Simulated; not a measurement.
ThSi2: convergence with k mesh

The system is ThSi2.

```
Th Si
1.0
     3.98500    0.00000    0.00000
    -1.99250    3.45111    0.00000
     0.00000    0.00000    4.22000
Th Si
1 2
Direct
  0.00000 0.00000 0.00000
  0.66667 0.33333 0.50000
  0.33333 0.66667 0.50000
```

- Program: an electronic-structure code
- Task: convergence study
- Functional: LDA
- Potentials or basis: all-electron LAPW, scalar-relativistic
- Cutoff: 236 eV (chosen from the basis error)
- Basis error allowed: 0.001 eV/atom
- k mesh: 2 × 2 × 1
- Occupations: fermi-dirac, width 0.05 eV
- Spin: no spin polarisation

These are the settings of the first run; the series varies k mesh, with any setting tied to it.

Hardware: 4 threads of Intel(R) Xeon(R) Platinum 8488C (Sapphire Rapids), with other jobs on the host.

```
     k mesh  energy less the tightest run, at zero smearing (meV/atom)  pressure (GPa)  gap on the mesh (eV)  SCF cycles  CPU time (s)  peak memory (GiB)
  2 × 2 × 1                                                     -72.52           -2.82                 0.854           8           2.5               0.29
  3 × 3 × 2                                                      95.99            3.80                 0.000           9           4.9               0.32
  4 × 4 × 3                                                     -30.49            2.16                 0.000           9           5.7               0.32
  5 × 5 × 4                                                      -8.98            1.22                 0.000           8           7.6               0.34
  6 × 6 × 5                                                      13.71            1.59                 0.000           9            11               0.37
  8 × 8 × 6                                                      -2.72            1.46                 0.000           9            17               0.43
10 × 10 × 7                                                       0.46            1.61                 0.000           9            23               0.47
12 × 12 × 9                                                       0.00            1.57                 0.000           9            39               0.59
```

Against the tightest run, the energy stays within 1 meV/atom from 10 × 10 × 7 on; the pressure stays within 0.1 GPa from 10 × 10 × 7 on; the gap on the mesh stays within 0.01 eV from 3 × 3 × 2 on. Meshes of other sizes hit other points, so gaps and Fermi surfaces needn't settle smoothly. The tightest run that finished is the yardstick and may itself not be fully converged.

Caveat, for the tightest run too: spin-orbit coupling is left out, which moves the levels of the heavy elements.
